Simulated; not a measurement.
# ZrO2 (P2_1/c): energy and pressure against volume, part 2 of 4

How does ZrO2 (P2_1/c) respond to strong compression and slight expansion?

DFT PBEsol, scalar-relativistic, plane waves, PAW. Earlier steps stand in the parts before.

## 3. Volume × 1.04

Contents of input.yaml:

```yaml
crystal:
  lattice:
    - [5.1953894168, 0.0, -0.0197468633]
    - [0.0, 5.2800469937, 0.0]
    - [-0.8756046394, 0.0, 5.2928328716]
  atoms:
    - { symbol: Zr, position: [0.277196583, 0.0432335582, 0.2093912556] }
    - { symbol: Zr, position: [0.722803417, 0.5432335582, 0.2906087444] }
    - { symbol: Zr, position: [0.722803417, 0.9567664418, 0.7906087444] }
    - { symbol: Zr, position: [0.277196583, 0.4567664418, 0.7093912556] }
    - { symbol: O, position: [0.4485869658, 0.7577413551, 0.4796787957] }
    - { symbol: O, position: [0.5514130342, 0.2577413551, 0.0203212043] }
    - { symbol: O, position: [0.5514130342, 0.2422586449, 0.5203212043] }
    - { symbol: O, position: [0.4485869658, 0.7422586449, 0.9796787957] }
    - { symbol: O, position: [0.0700946523, 0.3366654809, 0.3411686069] }
    - { symbol: O, position: [0.9299053477, 0.8366654809, 0.1588313931] }
    - { symbol: O, position: [0.9299053477, 0.6633345191, 0.6588313931] }
    - { symbol: O, position: [0.0700946523, 0.1633345191, 0.8411686069] }
basis:
  ecutwfc: 420
  ecutrho_ratio: 4
kpoints:
  mp_grid: { grid: [6, 6, 6] }
hamiltonian:
  xc: pbesol
scf:
  occupations: { method: gaussian, width: 0.05 }
output:
  forces: true
  stress: true
  eigenvalues: true
relax:
  f_tol: 0.01
  max_steps: 40
  cell: { stress_tol: 0.1, fix: [volume] }
```

Launch:

```bash
$ dft run input.yaml --threads 4 --pin off --max-ram 10240MiB --backend cpu --events-out ev --progress --plain --runs-dir out
```

Log:

```text
Warning: RAYON_NUM_THREADS=4 ignored (pool sized by the plan → 4); use --threads N
Engine: dft, aarch64-unknown-linux-gnu
Pseudopotentials: kind: paw
Pseudopotential: Zr, paw, valence charge 12, recommended cutoff 420 eV (normal), Zr.paw
Pseudopotential: O, paw, valence charge 6, recommended cutoff 420 eV (normal), O.paw
Functional definition: PBEsol
  exchange = pbesol_x
  correlation = pbesol_c
Crystal: 12 atoms, lattice volume = 145.101 Å³
Basis set: ecut = 420 eV, 2853 PW (Γ), exchange–correlation on 72×72×72 points (8 copies of the dense FFT grid, shifted against one another)
Bands: 60, of which v1, the nominal top of the filled ones, is band 48 counted from 1 (47 counted from 0)
Symmetry: 4 space group operations
Space group: P21/c (ITA 14), of the structure as read, at distance tolerance 5.3e-5 Å
k-points: 80 of 216
Non-local potential: Zr, projectors of the file, l = 0: 3, l = 1: 2, l = 2: 2, l = 3: 2
Non-local potential: O, projectors of the file, l = 0: 2, l = 1: 2, l = 2: 1
PAW form: soft (Blöchl's): semilocal exchange-correlation on the pseudo side does not see the compensation charge
PAW frozen core: Zr, regenerated for the run's functional, and the local potential with it (the file was generated under x = pbe(κ = 0.804, μ = 0.2195149727645171), c = pbe(β = 0.06672455060314922))
PAW frozen core: O, regenerated for the run's functional, and the local potential with it (the file was generated under x = pbe(κ = 0.804, μ = 0.2195149727645171), c = pbe(β = 0.06672455060314922))
PAW one-centre angular grid: Zr, 590 points (default); XC on 64 Gauss nodes
PAW one-centre angular grid: O, 110 points (default); XC on 64 Gauss nodes
Initial density: superposition of atomic densities (neutral atoms: chi_scale 0, normalization atom), corrected by the library's trained network
Initial wavefunctions: pseudopotential atomic-orbital guess
Functional: x = pbesol(κ = 0.804, μ = 0.12345679012345678), c = pbesol(β = 0.046)
SCF iter   1: F=—  HF=-21023.027986 eV  |F-HF|=—  |Δ(HF+E_count)|=         —  Δρ=1.84e-2  dr2=4.11e-1  ethr=1.77e-3  ⟨swp⟩=5.2  Hψ=18411  notcnv=0  defer=16
preconditioner: auto → Resta (q_TF=auto, 2.547 Å⁻¹)  ε∞=4.1  [insulator: Δε(μ)=3.254 eV  Ē_g=16.374 eV  σ=0.050 eV  W_gap=1.00  n_scr=36 (ndim 8)  ℏωp=28.9 eV  f_vac=0.030  D(μ)=0.00/eV (n_scr^D=0)  ε∞_Penn≈4.1]
SCF iter   2: F=—  HF=-21022.938183 eV  |F-HF|=—  |Δ(HF+E_count)|=   8.98e-2  Δρ=5.35e-3  dr2=2.80e-2  ethr=4.29e-4  ⟨swp⟩=2.0  Hψ=8350  notcnv=0  defer=467
SCF iter   3: F=—  HF=-21022.932587 eV  |F-HF|=—  |Δ(HF+E_count)|=   5.60e-3  Δρ=1.76e-3  dr2=2.78e-3  ethr=2.91e-5  ⟨swp⟩=2.0  Hψ=7067  notcnv=0  defer=467
SCF iter   4: F=—  HF=-21022.932836 eV  |F-HF|=—  |Δ(HF+E_count)|=   2.50e-4  Δρ=4.61e-4  dr2=2.84e-4  ethr=2.89e-6  ⟨swp⟩=2.0  Hψ=7601  notcnv=0  defer=467
SCF iter   5: F=—  HF=-21022.932821 eV  |F-HF|=—  |Δ(HF+E_count)|=   1.52e-5  Δρ=1.82e-4  dr2=4.60e-5  ethr=2.95e-7  ⟨swp⟩=2.0  Hψ=6893  notcnv=0  defer=467
SCF iter   6: F=—  HF=-21022.932787 eV  |F-HF|=—  |Δ(HF+E_count)|=   3.44e-5  Δρ=3.84e-5  dr2=2.45e-6  ethr=4.79e-8  ⟨swp⟩=2.0  Hψ=6549  notcnv=0  defer=467
SCF iter   7: F=—  HF=-21022.932789 eV  |F-HF|=—  |Δ(HF+E_count)|=   2.10e-6  Δρ=9.83e-6  dr2=1.88e-7  ethr=2.55e-9  ⟨swp⟩=2.0  Hψ=6235  notcnv=0  defer=467
SCF iter   8: F=-21022.932789 eV  HF=-21022.932789 eV  |F-HF|=4.90e-9  |Δ(HF+E_count)|=   1.89e-7  Δρ=2.10e-6  dr2=7.98e-9  ethr=1.04e-10  ⟨swp⟩=10.5  Hψ=18594  notcnv=0
SCF 1 converged in 8 iterations: F = -21022.932789 eV  dr2 = 7.98e-9
relax step   1: F+E_penalty+E_count = -21022.93278899 eV  Δ(F+E_penalty+E_count) = +0.000e0 eV  max|allowed force component| = 1.937e-1 eV/Å  Δτ_max = 0.0000 Å  P = -8.650 GPa  Ω = 145.101 Å³  fix = [volume]  reactions: volume -8.650 GPa  (8 SCF iters, dr2 threshold 1.00e-7 eV, accepted)
Basis set: ecut = 420 eV, 2861 PW (Γ), exchange–correlation on 72×72×72 points (8 copies of the dense FFT grid, shifted against one another)
Initial density: handed on by an earlier stage of this run
Initial wavefunctions: those handed on with the density
iter 1 solved again at ethr=6.03e-6 eV; its pass at ethr=3.10e-3 eV (dr2=5.79e-3 eV) is discarded
SCF iter   1: F=—  HF=-21022.943245 eV  |F-HF|=—  |Δ(HF+E_count)|=         —  Δρ=2.72e-3  dr2=5.98e-3  ethr=6.03e-6  ⟨swp⟩=2.0  Hψ=24678  notcnv=0
preconditioner: auto → Resta (q_TF=auto, 2.547 Å⁻¹)  ε∞=4.1  [insulator: Δε(μ)=3.565 eV  Ē_g=16.494 eV  σ=0.050 eV  W_gap=1.00  n_scr=36 (ndim 8)  ℏωp=28.9 eV  f_vac=0.027  D(μ)=0.00/eV (n_scr^D=0)  ε∞_Penn≈4.1]
SCF iter   2: F=—  HF=-21022.942466 eV  |F-HF|=—  |Δ(HF+E_count)|=   7.79e-4  Δρ=1.33e-3  dr2=1.31e-3  ethr=6.03e-6  ⟨swp⟩=2.0  Hψ=7000  notcnv=0
SCF iter   3: F=—  HF=-21022.942399 eV  |F-HF|=—  |Δ(HF+E_count)|=   6.64e-5  Δρ=6.62e-4  dr2=3.76e-4  ethr=1.37e-6  ⟨swp⟩=2.1  Hψ=6356  notcnv=0
SCF iter   4: F=—  HF=-21022.942415 eV  |F-HF|=—  |Δ(HF+E_count)|=   1.55e-5  Δρ=8.91e-5  dr2=1.18e-5  ethr=3.91e-7  ⟨swp⟩=2.5  Hψ=6787  notcnv=0
SCF iter   5: F=—  HF=-21022.942418 eV  |F-HF|=—  |Δ(HF+E_count)|=   3.69e-6  Δρ=6.98e-5  dr2=5.52e-6  ethr=1.23e-8  ⟨swp⟩=2.0  Hψ=7360  notcnv=0
SCF iter   6: F=-21022.942418 eV  HF=-21022.942417 eV  |F-HF|=1.31e-7  |Δ(HF+E_count)|=   9.29e-7  Δρ=1.61e-5  dr2=2.71e-7  ethr=1.25e-9  ⟨swp⟩=4.2  Hψ=18421  notcnv=0
SCF 2 converged in 6 iterations: F = -21022.942418 eV  dr2 = 2.71e-7
relax step   2: F+E_penalty+E_count = -21022.94241750 eV  Δ(F+E_penalty+E_count) = -9.629e-3 eV  max|allowed force component| = 1.218e-1 eV/Å  Δτ_max = 0.0222 Å  P = -7.790 GPa  Ω = 145.101 Å³  energy of the carried Pulay correction = -3.123e-16 eV  fix = [volume]  reactions: volume -7.790 GPa  (6 SCF iters, dr2 threshold 1.20e-6 eV, accepted)
Basis set: ecut = 420 eV, 2857 PW (Γ), exchange–correlation on 72×72×72 points (8 copies of the dense FFT grid, shifted against one another)
iter 1 solved again at ethr=4.92e-7 eV; its pass at ethr=3.10e-3 eV (dr2=4.72e-4 eV) is discarded
SCF iter   1: F=—  HF=-21022.950726 eV  |F-HF|=—  |Δ(HF+E_count)|=         —  Δρ=8.68e-4  dr2=5.10e-4  ethr=4.92e-7  ⟨swp⟩=3.0  Hψ=23119  notcnv=0
preconditioner: auto → Resta (q_TF=auto, 2.547 Å⁻¹)  ε∞=4.1  [insulator: Δε(μ)=3.538 eV  Ē_g=16.490 eV  σ=0.050 eV  W_gap=1.00  n_scr=36 (ndim 8)  ℏωp=28.9 eV  f_vac=0.027  D(μ)=0.00/eV (n_scr^D=0)  ε∞_Penn≈4.1]
SCF iter   2: F=—  HF=-21022.950650 eV  |F-HF|=—  |Δ(HF+E_count)|=   7.66e-5  Δρ=4.46e-4  dr2=1.31e-4  ethr=4.92e-7  ⟨swp⟩=2.0  Hψ=8073  notcnv=0
SCF iter   3: F=—  HF=-21022.950645 eV  |F-HF|=—  |Δ(HF+E_count)|=   4.74e-6  Δρ=1.57e-4  dr2=2.81e-5  ethr=1.37e-7  ⟨swp⟩=2.0  Hψ=6711  notcnv=0
SCF iter   4: F=—  HF=-21022.950640 eV  |F-HF|=—  |Δ(HF+E_count)|=   4.76e-6  Δρ=3.54e-5  dr2=1.70e-6  ethr=2.92e-8  ⟨swp⟩=2.0  Hψ=7329  notcnv=0
SCF iter   5: F=-21022.950641 eV  HF=-21022.950641 eV  |F-HF|=4.17e-8  |Δ(HF+E_count)|=   2.79e-7  Δρ=7.20e-6  dr2=7.92e-8  ethr=1.25e-9  ⟨swp⟩=6.0  Hψ=16880  notcnv=0
SCF 3 converged in 5 iterations: F = -21022.950641 eV  dr2 = 7.92e-8
relax step   3: F+E_penalty+E_count = -21022.95064065 eV  Δ(F+E_penalty+E_count) = -8.223e-3 eV  max|allowed force component| = 7.514e-2 eV/Å  Δτ_max = 0.0077 Å  P = -7.816 GPa  Ω = 145.101 Å³  energy of the carried Pulay correction = -3.123e-16 eV  fix = [volume]  reactions: volume -7.816 GPa  (5 SCF iters, dr2 threshold 1.20e-6 eV, accepted)
Basis set: ecut = 420 eV, 2865 PW (Γ), exchange–correlation on 72×72×72 points (8 copies of the dense FFT grid, shifted against one another)
iter 1 solved again at ethr=3.24e-5 eV; its pass at ethr=3.10e-3 eV (dr2=3.11e-2 eV) is discarded
SCF iter   1: F=—  HF=-21022.966277 eV  |F-HF|=—  |Δ(HF+E_count)|=         —  Δρ=6.22e-3  dr2=3.15e-2  ethr=3.24e-5  ⟨swp⟩=1.7  Hψ=20739  notcnv=0
preconditioner: auto → Resta (q_TF=auto, 2.547 Å⁻¹)  ε∞=4.1  [insulator: Δε(μ)=3.618 eV  Ē_g=16.514 eV  σ=0.050 eV  W_gap=1.00  n_scr=36 (ndim 8)  ℏωp=28.9 eV  f_vac=0.028  D(μ)=0.00/eV (n_scr^D=0)  ε∞_Penn≈4.1]
SCF iter   2: F=—  HF=-21022.964262 eV  |F-HF|=—  |Δ(HF+E_count)|=   2.02e-3  Δρ=3.57e-3  dr2=1.11e-2  ethr=3.24e-5  ⟨swp⟩=1.0  Hψ=4800  notcnv=0
SCF iter   3: F=—  HF=-21022.963977 eV  |F-HF|=—  |Δ(HF+E_count)|=   2.85e-4  Δρ=7.99e-4  dr2=8.20e-4  ethr=1.15e-5  ⟨swp⟩=2.7  Hψ=7328  notcnv=0
SCF iter   4: F=—  HF=-21022.963866 eV  |F-HF|=—  |Δ(HF+E_count)|=   1.11e-4  Δρ=2.59e-4  dr2=7.60e-5  ethr=8.54e-7  ⟨swp⟩=2.0  Hψ=7096  notcnv=0
SCF iter   5: F=—  HF=-21022.963830 eV  |F-HF|=—  |Δ(HF+E_count)|=   3.64e-5  Δρ=7.07e-5  dr2=6.04e-6  ethr=7.92e-8  ⟨swp⟩=2.0  Hψ=6362  notcnv=0
SCF iter   6: F=—  HF=-21022.963835 eV  |F-HF|=—  |Δ(HF+E_count)|=   4.98e-6  Δρ=2.67e-5  dr2=8.65e-7  ethr=6.29e-9  ⟨swp⟩=2.0  Hψ=6970  notcnv=0
SCF iter   7: F=-21022.963835 eV  HF=-21022.963835 eV  |F-HF|=1.47e-8  |Δ(HF+E_count)|=   2.94e-8  Δρ=9.38e-6  dr2=1.12e-7  ethr=3.68e-10  ⟨swp⟩=5.9  Hψ=17738  notcnv=0
SCF 4 converged in 7 iterations: F = -21022.963835 eV  dr2 = 1.12e-7
relax step   4: F+E_penalty+E_count = -21022.96383472 eV  Δ(F+E_penalty+E_count) = -1.319e-2 eV  max|allowed force component| = 6.051e-2 eV/Å  Δτ_max = 0.0949 Å  P = -7.075 GPa  Ω = 145.101 Å³  energy of the carried Pulay correction = -4.164e-16 eV  fix = [volume]  reactions: volume -7.075 GPa  (7 SCF iters, dr2 threshold 3.53e-7 eV, accepted)
iter 1 solved again at ethr=5.11e-7 eV; its pass at ethr=3.10e-3 eV (dr2=4.90e-4 eV) is discarded
SCF iter   1: F=—  HF=-21022.964454 eV  |F-HF|=—  |Δ(HF+E_count)|=         —  Δρ=8.01e-4  dr2=5.06e-4  ethr=5.11e-7  ⟨swp⟩=2.4  Hψ=19925  notcnv=0
preconditioner: auto → Resta (q_TF=auto, 2.547 Å⁻¹)  ε∞=4.1  [insulator: Δε(μ)=3.617 eV  Ē_g=16.516 eV  σ=0.050 eV  W_gap=1.00  n_scr=36 (ndim 8)  ℏωp=28.9 eV  f_vac=0.029  D(μ)=0.00/eV (n_scr^D=0)  ε∞_Penn≈4.1]
SCF iter   2: F=—  HF=-21022.964429 eV  |F-HF|=—  |Δ(HF+E_count)|=   2.56e-5  Δρ=4.54e-4  dr2=1.79e-4  ethr=5.11e-7  ⟨swp⟩=1.0  Hψ=4800  notcnv=0
SCF iter   3: F=—  HF=-21022.964407 eV  |F-HF|=—  |Δ(HF+E_count)|=   2.14e-5  Δρ=2.62e-4  dr2=8.61e-5  ethr=1.87e-7  ⟨swp⟩=2.0  Hψ=6943  notcnv=0
SCF iter   4: F=—  HF=-21022.964390 eV  |F-HF|=—  |Δ(HF+E_count)|=   1.69e-5  Δρ=3.23e-5  dr2=9.40e-7  ethr=8.97e-8  ⟨swp⟩=2.0  Hψ=6656  notcnv=0
SCF iter   5: F=-21022.964391 eV  HF=-21022.964391 eV  |F-HF|=1.90e-8  |Δ(HF+E_count)|=   7.32e-7  Δρ=9.34e-6  dr2=1.16e-7  ethr=2.38e-10  ⟨swp⟩=5.9  Hψ=19715  notcnv=0
SCF 5 converged in 5 iterations: F = -21022.964391 eV  dr2 = 1.16e-7
relax step   5: F+E_penalty+E_count = -21022.96439119 eV  Δ(F+E_penalty+E_count) = -5.565e-4 eV  max|allowed force component| = 5.914e-3 eV/Å  Δτ_max = 0.0121 Å  P = -7.077 GPa  Ω = 145.101 Å³  fix = [volume]  reactions: volume -7.077 GPa  (5 SCF iters, dr2 threshold 2.29e-7 eV, accepted)
Basis set: ecut = 420 eV, 2861 PW (Γ), exchange–correlation on 72×72×80 points (8 copies of the dense FFT grid, shifted against one another)
Initial wavefunctions: pseudopotential atomic-orbital guess (no wavefunctions were taken with the density)
iter 1 solved again at ethr=1.26e-8 eV; its pass at ethr=3.10e-3 eV (dr2=1.21e-5 eV) is discarded
SCF iter   1: F=—  HF=-21022.964727 eV  |F-HF|=—  |Δ(HF+E_count)|=         —  Δρ=9.49e-5  dr2=9.69e-7  ethr=1.26e-8  ⟨swp⟩=3.9  Hψ=33078  notcnv=0
preconditioner: auto → Resta (q_TF=auto, 2.547 Å⁻¹)  ε∞=4.1  [insulator: Δε(μ)=3.616 eV  Ē_g=16.516 eV  σ=0.050 eV  W_gap=1.00  n_scr=36 (ndim 8)  ℏωp=28.9 eV  f_vac=0.029  D(μ)=0.00/eV (n_scr^D=0)  ε∞_Penn≈4.1]
SCF iter   2: F=—  HF=-21022.964832 eV  |F-HF|=—  |Δ(HF+E_count)|=   1.06e-4  Δρ=4.83e-5  dr2=2.48e-7  ethr=1.01e-9  ⟨swp⟩=2.1  Hψ=6516  notcnv=0
SCF iter   3: F=—  HF=-21022.964843 eV  |F-HF|=—  |Δ(HF+E_count)|=   1.03e-5  Δρ=1.03e-5  dr2=1.02e-7  ethr=2.58e-10  ⟨swp⟩=2.0  Hψ=7360  notcnv=0
SCF iter   4: F=—  HF=-21022.964843 eV  |F-HF|=—  |Δ(HF+E_count)|=   8.19e-8  Δρ=1.34e-6  dr2=2.09e-9  ethr=1.06e-10  ⟨swp⟩=2.0  Hψ=7271  notcnv=0
SCF iter   5: F=—  HF=-21022.964843 eV  |F-HF|=—  |Δ(HF+E_count)|=   3.49e-9  Δρ=8.98e-7  dr2=9.69e-10  ethr=1.00e-12  ⟨swp⟩=5.8  Hψ=16725  notcnv=0
SCF iter   6: F=-21022.964843 eV  HF=-21022.964843 eV  |F-HF|=1.82e-11  |Δ(HF+E_count)|=  9.82e-11  Δρ=2.75e-7  dr2=6.13e-11  ethr=1.00e-12  ⟨swp⟩=4.0  Hψ=14260  notcnv=0
SCF 6 converged in 6 iterations: F = -21022.964843 eV  dr2 = 6.13e-11
relax step   6: F+E_penalty+E_count = -21022.96484274 eV  Δ(F+E_penalty+E_count) = -4.515e-4 eV  max|allowed force component| = 5.790e-3 eV/Å  Δτ_max = 0.0000 Å  P = -7.065 GPa  Ω = 145.101 Å³  fix = [volume]  reactions: volume -7.065 GPa  stress off target by 7.82e-2 GPa on what of the cell is left free  SCF on the basis re-selected at this cell (its energy is not comparable with the rows above)  (6 SCF iters)
basis re-selected at this cell: Δ(F+E_penalty+E_count) = -4.515e-4 eV, ΔP = +0.012 GPa vs the last step (what re-selecting the basis moved, of the pressure what is left beyond the Pulay correction that the steps carried, after the strain that the cell walked since its last selection, with what the two solves' SCF thresholds leave and, on support functions, any second-order correction that the steps lacked; it is no measure of the basis error at this ecutwfc). The dense FFT grid was sized anew with the basis: this SCF ran on 36×36×40 points, the steps before it on 36×36×36, so part of this shift can come from that change (see relax.cell in the input reference). This SCF's stress stands 7.82e-2 GPa from its target on what of the cell is left free (relax.cell.stress_tol is 1.00e-1 GPa) and its largest allowed force component is 5.79e-3 eV/Å (relax.f_tol is 1.00e-2 eV/Å): within both
SCF converged after 6 iterations
Free energy (F): -21022.964843 eV
Harris-Foulkes:  -21022.964843 eV  (|F-HF|=1.82e-11)
Internal energy: -21022.964843 eV  (E = F + TS)
E sigma→0 (E₀):  -21022.964843 eV
Fermi energy:    11.699048 eV
--- Per-component energies (eV) ---
  E_band       = -416.661290
  E_kinetic    = 2734.279784
  E_local      = -5192.637680  (includes V_loc(G=0)·N_el)
  E_nonlocal   = 694.484984
  E_hartree    = 1733.986616
  E_xc         = -1230.551933
  E_vxc        = -1516.930781  (∫ρ·V_xc dr)
  E_paw        = -12813.186357  (= ΣΔE_a)
  E_vpaw       = -603.850514  (= ΣTr[D̂ρ^β])
  E_aug_tail   = 0.019758  (compensation charges beyond the density's cutoff)
  E_ewald      = -6950.305201
  E_core_change = 0.945185  (= ΣΔE_core)
  E_smearing   = -0.000000  (= −TS)
  E_closure    = 0.000000  (closes the sum)
  Σ components = -21022.964843   (vs F -21022.964843, Δ=0.00e0)
--- Forces (eV/Å), atoms counted from 1 ---
  atom   1  Zr     0.00421962    -0.00579049     0.00161242
  atom   2  Zr    -0.00421962    -0.00579049    -0.00161242
  atom   3  Zr    -0.00421962     0.00579049    -0.00161242
  atom   4  Zr     0.00421962     0.00579049     0.00161242
  atom   5  O     -0.00121091     0.00292425    -0.00164336
  atom   6  O      0.00121091     0.00292425     0.00164336
  atom   7  O      0.00121091    -0.00292425     0.00164336
  atom   8  O     -0.00121091    -0.00292425    -0.00164336
  atom   9  O      0.00049543     0.00171246     0.00214417
  atom  10  O     -0.00049543     0.00171246    -0.00214417
  atom  11  O     -0.00049543    -0.00171246    -0.00214417
  atom  12  O      0.00049543    -0.00171246     0.00214417
  max |Σ_I F_I| component: 8.67e-19 eV/Å
--- Stress (GPa, compression-positive) ---
       -7.009297       0.000000      -0.038813
        0.000000      -7.131793       0.000000
       -0.038813       0.000000      -7.054668
  P = ⅓ Tr σ = -7.0653 GPa (-70.653 kbar)
--- Band table (eV; the first three rows and the last of 80) ---
  k-point 0: bands = ["-37.5807", "-37.5234", "-37.5192", "-37.5163", "-16.2047", "-16.1527", "-16.1359", "-15.8523", "-15.7439", "-15.6957", "-15.6419", "-15.6078", "-15.5755", "-15.5602", "-15.5090", "-15.4325", "-7.5015", "-6.4968", "-6.3104", "-6.3082", "-5.8153", "-5.7376", "-5.5591", "-5.4341", "4.9439", "4.9692", "5.4365", "5.5551", "5.5718", "5.9205", "6.6645", "6.9099", "7.1925", "7.2984", "7.4025", "7.4461", "8.0249", "8.1713", "8.1735", "8.2068", "8.3646", "8.8026", "8.8046", "9.0767", "9.3005", "9.3657", "9.7191", "9.8911", "13.9387", "14.0914", "14.4477", "14.7403", "14.8034", "15.0920", "15.1946", "15.5459", "15.6443", "15.9856", "16.0292", "16.3013"]
  k-point 1: bands = ["-37.5768", "-37.5266", "-37.5191", "-37.5172", "-16.1811", "-16.1153", "-16.1138", "-15.8784", "-15.7838", "-15.6749", "-15.6416", "-15.6254", "-15.5756", "-15.5506", "-15.5140", "-15.4742", "-7.3958", "-6.4674", "-6.3298", "-6.2580", "-5.8573", "-5.7858", "-5.6107", "-5.4650", "5.0224", "5.0985", "5.5002", "5.5911", "5.7554", "6.0318", "6.5877", "6.8697", "7.0200", "7.2516", "7.4579", "7.5154", "7.8414", "7.9294", "8.1372", "8.3649", "8.3929", "8.6318", "8.7751", "9.1766", "9.2163", "9.2968", "9.6221", "9.7653", "13.9501", "14.1186", "14.2864", "14.7228", "14.9838", "15.1148", "15.3246", "15.5235", "15.7378", "15.8594", "16.3219", "16.3238"]
  k-point 2: bands = ["-37.5660", "-37.5368", "-37.5189", "-37.5180", "-16.1144", "-16.0604", "-16.0111", "-15.9296", "-15.8788", "-15.7030", "-15.6353", "-15.6192", "-15.5855", "-15.5574", "-15.5405", "-15.5262", "-7.1099", "-6.3959", "-6.3909", "-6.2765", "-5.9012", "-5.8152", "-5.7327", "-5.5615", "5.2380", "5.4555", "5.6073", "5.7461", "6.1855", "6.3545", "6.3863", "6.6095", "6.6420", "7.2787", "7.3852", "7.4909", "7.6135", "7.8025", "8.0406", "8.1042", "8.5031", "8.5362", "8.6834", "9.0134", "9.2792", "9.3209", "9.3552", "9.5334", "14.0034", "14.1628", "14.2042", "14.5156", "15.1588", "15.2062", "15.5296", "15.6479", "15.7597", "15.7953", "16.4080", "16.7459"]
  k-point 79: bands = ["-37.5435", "-37.5435", "-37.5263", "-37.5263", "-16.1661", "-16.1661", "-16.1147", "-16.1147", "-15.6589", "-15.6589", "-15.5761", "-15.5761", "-15.5585", "-15.5585", "-15.4949", "-15.4949", "-6.8089", "-6.8089", "-6.5688", "-6.5688", "-5.6534", "-5.6534", "-5.5555", "-5.5555", "5.7497", "5.7497", "5.9860", "5.9860", "6.1682", "6.1682", "6.5352", "6.5352", "7.2475", "7.2475", "7.2933", "7.2933", "7.7002", "7.7002", "7.8477", "7.8477", "8.4128", "8.4128", "8.7242", "8.7242", "8.9432", "8.9432", "9.2305", "9.2305", "13.8215", "13.8215", "14.3946", "14.3946", "14.8651", "14.8651", "15.1460", "15.1460", "15.8186", "15.8186", "15.9449", "15.9449"]
--- Relaxed structure (5 steps of the walk, 5 accepted, 1 SCFs on fresh bases) ---
  F+E_penalty+E_count = -21022.96484274 eV   max|allowed force component| = 5.790e-3 eV/Å   (the final SCF, on the basis selected at the relaxed cell)
  cell:  # Å, volume = 145.1012 Å³
    - [5.206132602121642, 0.0, -0.039003648064292754]
    - [0.0, 5.246838961818962, 0.0]
    - [-0.896934815301765, 0.0, 5.318718307937911]
  atoms:
    - { symbol: Zr, position: [0.2753691457252319, 0.04557674740208356, 0.21008405882632697] }
    - { symbol: Zr, position: [0.7246308542747678, 0.5455767474020834, 0.28991594117367303] }
    - { symbol: Zr, position: [0.7246308542747679, 0.9544232525979163, 0.789915941173673] }
    - { symbol: Zr, position: [0.27536914572523197, 0.4544232525979164, 0.710084058826327] }
    - { symbol: O, position: [0.45378421226615717, 0.756631644399829, 0.47387598811632403] }
    - { symbol: O, position: [0.5462157877338427, 0.2566316443998292, 0.026124011883675996] }
    - { symbol: O, position: [0.5462157877338426, 0.24336835560017073, 0.5261240118836757] }
    - { symbol: O, position: [0.4537842122661571, 0.7433683556001707, 0.9738759881163239] }
    - { symbol: O, position: [0.06299170880430244, 0.3235846527678765, 0.35340555260868595] }
    - { symbol: O, position: [0.9370082911956973, 0.8235846527678765, 0.14659444739131405] }
    - { symbol: O, position: [0.9370082911956975, 0.6764153472321234, 0.6465944473913141] }
    - { symbol: O, position: [0.06299170880430242, 0.1764153472321234, 0.8534055526086858] }
```

Wall time 58 s (4 threads of Arm Neoverse V2, shared host); peak memory 0.86 GiB.

The steps of the relaxation:

```csv
step,energy from step 1 (meV/atom),largest force component (eV/Å),pressure (GPa),volume (Å³/atom)
1,0.0,0.194,-8.65,12.092
2,-0.8,0.122,-7.79,12.092
3,-1.5,0.075,-7.82,12.092
4,-2.6,0.061,-7.08,12.092
5,-2.6,0.006,-7.08,12.092
6,-2.7,0.006,-7.07,12.092
```

Step 1 is the start. Step 6 repeats the geometry before it on a plane-wave basis chosen anew for the final cell, which leaves the energy as it was.

Read off: volume 12.092 Å³/atom, pressure -7.07 GPa, mesh gap 3.62 eV.

(Part 2 of 4 ends here.)
